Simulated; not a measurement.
Calculated quadrupolar parameters for Te₄Mo₃ under strain

The cell is a measured structure from the Crystallography Open Database (COD), relaxed with PBE at fixed cell and then changed (z compressed by 1 %, ions relaxed).

```xyz
14
Lattice="5.0895 2.9384 3.8524 -5.0895 2.9384 3.8524 0.0000 -5.8768 3.8524" Properties=species:S:1:pos:R:3 pbc="T T T"
Te    0.0000    0.0000    3.4193
Te    0.0000    0.0000    8.1379
Te    1.3001    2.9336    6.7028
Te   -3.1906   -0.3409    6.7028
Te    1.8905   -2.5927    6.7028
Te   -1.3001   -2.9336    4.8544
Te    3.1906    0.3409    4.8544
Te   -1.8905    2.5927    4.8544
Mo    3.5493    3.1039    5.0023
Mo   -4.4627    1.5218    5.0023
Mo    0.9134   -4.6258    5.0023
Mo   -3.5493   -3.1039    6.5550
Mo    4.4627   -1.5218    6.5550
Mo   -0.9134    4.6258    6.5550
```

Atoms are numbered from 1 in the order listed; like atoms form one site, named after its first atom.

Level of theory: DFT, PBE, plane waves and PAW, scalar-relativistic, 420 eV cutoff, Γ-centred 5×5×5 k-points, Fermi–Dirac smearing 0.05 eV.

C_Q = eQV_zz/h, which is 24.18 MHz for Q = 1 b and V_zz = 10²¹ V/m²; η = (V_xx − V_yy)/V_zz. ν_Q = 3|C_Q|/[2I(2I − 1)].

⁹⁵Mo: I = 5/2, Q = -22.00 mb. Q values from Pyykkö, Mol. Phys. 116, 1328 (2018).

| site | atoms (order as listed) | first shell | C_Q (MHz) | η | ν_Q (MHz) |
| --- | --- | --- | --- | --- | --- |
| Mo | 9, 10, 11, 12, 13, 14 | 4 Mo at 2.68–2.77 Å, 5 Te at 2.72–2.82 Å | -1.96 | 0.38 | 0.294 |

Te has no stable isotope with a ground-state quadrupole moment in the table, so these sites are left out.

With no gap above 0.1 eV, as in a metal, the gradients converge slowly in k; expect changes of a tenth or more on a denser mesh. Without spin–orbit coupling the gradients at and beside Te can be off by some per cent, at some sites by more.

The relaxation (3 steps) took 20 s of wall time (77 s of CPU time) and 1.7 GiB at its peak, on 4 threads of Intel Xeon 6975P-C (Granite Rapids) (x86_64; 16 cores open to the job, memory cap 8.0 GiB, no GPU), a shared host with a load of 0.1 a core.
